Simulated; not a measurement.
## Sr₂NCl (R-3m): several responses side by side

Conventional cell: a = 3.848 Å, b = 3.848 Å, c = 20.921 Å, α = 90.00°, β = 90.00°, γ = 120.00°. Sr (atom 1) is surrounded by 3 N at 2.59 Å. Around N (atom 3) lie 6 Sr at 2.59 Å. Cl (atom 4) has 6 Sr at 3.09 Å as nearest neighbours.

The program runs use the cell relaxed by PAW under their functional.

(1) What are its gap and electron mass? (PBEsol, all-electron LAPW, scalar-relativistic; a = 3.848, c = 20.921 Å; k mesh 8×8×8, fixed occupations, basis error target 1 meV/atom)

(2) How does it vibrate? (PBEsol, all-electron LAPW, scalar-relativistic; a = 3.848, c = 20.921 Å; k mesh 6×6×6, fixed occupations, basis error target 1 meV/atom; q mesh 1×1×1)

(3) How does it screen a field? (PBEsol, PAW on the program's default frozen-core files (fitted under PBE), scalar-relativistic; a = 3.848, c = 20.921 Å; k mesh 6×6×6, fixed occupations, cutoff 420 eV)

(4) How much do local fields and the kernel change ε∞?

Answers

(1) Kohn-Sham band edges (the gap between refined extrema, the direct gap on the fine mesh): gap = 1.78 eV, least direct gap = 1.78 eV, electron conductivity mass = 0.530 mₑ, ε∞ without local fields (PAW) = 5.31.

(2) Harmonic phonons by finite displacements (no LO-TO term; negative means unstable): highest mode = 387 cm⁻¹, lowest optical at Γ = 108 cm⁻¹.

(3) Dielectric response and Born charges by linear response (direction means): ε∞ = 4.81, largest |Z*| = 3.05 e, ε₀ = 15.6.

(4) From 5.31 (independent particles) to 4.81 (linear response), -9 %. The two sums use different k meshes, so a part of a few per cent can be the mesh's.

Limits of these numbers: no spin-orbit coupling on heavy atoms (band edges); semilocal gaps are low, and light masses and ε∞ follow the gap (band edges); zone-boundary modes aren't tested (phonons, field response); frozen-core PAW files fitted under PBE, their cores solved anew for the functional of the run (field response); field response not resolved by the mesh (field response); semilocal gaps are low, so ε∞ comes out large.

Timing: 5 of the runs behind this took 9.8 s to 6 min of wall time each (median 1.7 min), on 1 to 2 threads of Arm Neoverse V1 or Intel Xeon 6975P-C (Granite Rapids). For example: PBEsol band structure (2 runs, 4 atoms), 46 s to 1.7 min each on 2 threads; PBEsol phonon run (2 runs), 4.8 to 6 min each on one thread. Launch command of the longest: `dft run input.yaml --threads 1 --pin off --max-ram 3072MiB --backend cpu --events-out ev --progress --plain --runs-dir out`. This isn't a like-for-like benchmark. The hosts were shared with other jobs. The program was a development build.
